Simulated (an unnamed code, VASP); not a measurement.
# One calculation of Al2Pt, two programs

The input INCAR:

```
SYSTEM = Al2Pt
PREC = Accurate
ENCUT = 520
EDIFF = 1E-6
ISMEAR = 0
SIGMA = 0.1
LREAL = .False.
LASPH = .True.
NELM = 100
ALGO = Normal
ISIF = 2
LWAVE = .False.
LCHARG = .False.
GGA = PE
NBANDS = 15
```

The input KPOINTS:

```
regular mesh
0
Gamma
  12 12 12
  0 0 0
```

File POSCAR:

```
Al2Pt
1.0
    0.0000000000      3.0904436776      3.0904436776
    3.0904436776      0.0000000000      3.0904436776
    3.0904436776      3.0904436776      0.0000000000
Al Pt
2 1
Direct
    0.2500000000      0.2500000000      0.2500000000
    0.7500000000      0.7500000000      0.7500000000
    0.0000000000      0.0000000000      0.0000000000
```

Input for the unnamed code:

```yaml
crystal:
  lattice:
    - [0.0, 3.0904436776, 3.0904436776]
    - [3.0904436776, 0.0, 3.0904436776]
    - [3.0904436776, 3.0904436776, 0.0]
  atoms:
    - { symbol: Al, position: [0.25, 0.25, 0.25] }
    - { symbol: Al, position: [0.75, 0.75, 0.75] }
    - { symbol: Pt, position: [0.0, 0.0, 0.0] }
basis:
  ecutwfc: 420
kpoints:
  mp_grid: { grid: [12, 12, 12] }
hamiltonian:
  xc: pbe
scf:
  occupations: { method: gaussian, width: 0.1 }
output:
  forces: true
  stress: true
  eigenvalues: true
  populations: true
```

Alike in both runs: task single point; functional PBE; k mesh 12 × 12 × 12; occupations gaussian, width 0.1 eV; no spin polarisation.

|  | VASP | unnamed code |
| --- | --- | --- |
| version | VASP 6.6.1 | unnamed code |
| potentials or method | VASP PAW PBE potentials, release 64 (Al, Pt) | scalar-relativistic, plane waves, PAW |
| plane-wave cutoff (eV) | 520 | 420 |
| valence electrons in the cell | 16 | 24 |

```csv
,VASP,unnamed code,unnamed code less VASP
gap on the k mesh at the Fermi level (eV),none,none,-
pressure (GPa),-11.7,-11.5,+0.13
```

A gap of «none» marks a metal or a gap that the smearing closes. The functional is the same, so the differences come from potentials, cutoffs and numerics. The two sets of potentials don't hold the same shells in valence.

The runs have no spin-orbit coupling, so splittings on Pt are missing.
